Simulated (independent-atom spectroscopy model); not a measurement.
Line intensities are computed for a thin foil, without absorption or detector efficiency. Only a fixed set of main lines is modelled (Kα, Kβ; from Sc Lℓ, Lη, Lα, Lβ1-4,6,15, Lγ1-3; from Gd Mα and Mβ, which are rough), and Siegbahn partners within 80 eV are merged at their weighted mean. Lines under 0.5 % are left out. Conditions: 200 keV beam, spectrum up to 20 keV.

Q: Which composition gives this spectrum?

```
energy (keV)  relative intensity
       0.743                 6.9
       0.760                 1.8
       0.851                93.4
       0.868                25.7
       0.940                 5.0
       3.045                 1.3
       3.443                33.4
       3.663                14.1
       3.734                 5.9
       3.905                 4.0
       4.132                 1.7
       4.376                 1.2
       7.472               100.0
       8.265                13.6
```

In this model the signal per atom, relative to the largest, is 0.997 for the peak at 7.472, 1.00 for the peak at 3.443.

A. Ni₇Sn₈
B. Ni₃Sn₂
C. Ni₃Sn
D. Ni₃Sn₄

A: C. Assignments: 0.743 Ni Lℓ, 0.760 Ni Lη, 0.851 Ni Lα1,2, 0.868 Ni Lβ1, 0.940 Ni Lβ3,4, 3.045 Sn Lℓ, 3.443 Sn Lα1,2, 3.663 Sn Lβ1, 3.734 Sn Lβ3,4, 3.905 Sn Lβ2,15, 4.132 Sn Lγ1, 4.376 Sn Lγ2,3, 7.472 Ni Kα1,2, 8.265 Ni Kβ1,3. Intensity over signal per atom gives Ni 100.0/0.997 ≈ 100, Sn 33.4/1.00 ≈ 33, in the ratio 3 : 1.
